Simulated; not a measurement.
## ZrP2O7: 91Zr NMR of the central transition

Cell: a structure deposited in the COD whose atoms were relaxed with PBE, the cell held.

Space group Pa-3 (No. 205); a = 8.2450 Å.

```
site  Wyckoff  site symmetry       x       y       z
  Zr       4a           .-3.  0.0000  0.0000  0.0000
   P       8c            .3.  0.3895  0.3895  0.3895
 O13      24d              1  0.2183  0.4009  0.4505
 O37       4b           .-3.  0.5000  0.5000  0.5000
```

One atom of each set is listed.

Level of theory: DFT, PBE, plane waves and PAW, scalar-relativistic, 420 eV cutoff, Γ-centred 3×3×3 k-points, Fermi–Dirac smearing 0.02 eV.

91Zr has I = 5/2 and Q = -176.0 mb (Pyykkö 2018); at 7.05 T its Larmor frequency is ν₀ = 28.0 MHz. Only the quadrupole interaction is simulated: positions count from each site's isotropic chemical shift, and shift anisotropy, dipolar and J coupling are left out.

(1) What does the 91Zr spectrum (static powder) show for each site?

Results:

(1) 

| site | first shell | C_Q (MHz) | η | P_Q (MHz) | δ_QIS (ppm) | breadth (kHz) |
| --- | --- | --- | --- | --- | --- | --- |
| Zr | 6 O at 2.02 Å | 31.6 | 0.00 | 31.6 | -7632 | 1114 |

δ_QIS = −(ν_Q²/30ν₀²)[I(I+1) − 3/4](1 + η²/3) × 10⁶ ppm with ν_Q = 3|C_Q|/[2I(2I−1)]; it falls as 1/B₀² in ppm, and the breadth as 1/B₀ in kHz.

An axis of threefold or higher order runs through Zr, so V_zz lies along it and η is zero.

With ν_Q/ν₀ up to 0.17, terms beyond second order are no longer negligible.

At this cell the PBE pressure is 13 GPa, so with PBE the cell would grow if it were relaxed. The entry's cell may itself be off. Without spin–orbit coupling (the program notes it for Zr) the gradients can shift by some per cent, and by up to a factor of two, as the program warns. The database positions were far from equilibrium, so the relaxed structure may not be the compound's real one.

Time and hardware: the run behind this (40 atoms in its input) took 6 min of wall time on one thread of Arm Neoverse V1. The command was `dft run input.yaml --threads 1 --pin off --max-ram 3072MiB --backend cpu --events-out ev --progress --plain --runs-dir out`. The host was shared, so the time is rough. The program was a development build.
